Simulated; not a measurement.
FeRh: do energies and stresses tell the same story?

Theory: DFT PBE, scalar-relativistic, plane waves, PAW.

Cutoff 420 eV; k points 14×14×14 on the computed 2-atom cell (Γ-centred); Gaussian smearing, width 0.10 eV; collinear spin from starting moments 3.53 1.15 μB.

Relaxed cell: Pm-3m, a = 3.008 Å, b = 3.008 Å, c = 3.008 Å, α = 90.00°, β = 90.00°, γ = 90.00°, 2 atoms in the primitive cell. Whether it is the stable form of this composition wasn't checked.

Energies at zero smearing and pressures from the stress tensor, at volumes with shape and atoms relaxed:
```
V (Å³/atom) E − E(first) (meV/atom) P (GPa)
     11.979                     0.00    33.63
     12.387                   -72.64    23.26
     12.796                  -120.00    14.16
     13.204                  -145.98     6.48
     13.612                  -153.98    -0.02
     14.021                  -146.65    -5.52
     14.429                  -126.42   -10.10
     14.974                   -83.23   -15.00
```

Task: Check P = −dE/dV between neighbouring volumes, and get the bulk modulus from the pressures alone.

Result: With 1 eV/Å³ = 160.2 GPa:
| middle V (Å³/atom) | −ΔE/ΔV (GPa) | mean P (GPa) |
| --- | --- | --- |
| 12.183 | 28.499 | 28.447 |
| 12.591 | 18.579 | 18.710 |
| 13.000 | 10.196 | 10.320 |
| 13.408 | 3.136 | 3.229 |
| 13.817 | -2.875 | -2.768 |
| 14.225 | -7.935 | -7.807 |
| 14.701 | -12.710 | -12.549 |

The two differ by 0.16 GPa at most. The mean of two end pressures misses the average over a step by about ΔV² P″/12, up to 0.14 GPa here; with that taken off 0.19 GPa remains. The stress is the derivative of the free energy, not of the energy at zero smearing, and with free energies 0.05 GPa remains. The largest site moment goes from 3.02 to 3.30 μB along the series, which bends P(V). Around V = 13.612 Å³/atom, the two neighbours give B = −V ΔP/ΔV = 13.612 × 11.99 / 0.817 = 199.9 GPa, against B0 = 198.5 GPa from the Birch–Murnaghan fit of the energies.

Only parallel moments were tried here.

Only this magnetic start was tried.

Cost: 9 runs of about 3.1 core-minutes in all, on Arm Neoverse V1 (shared hosts).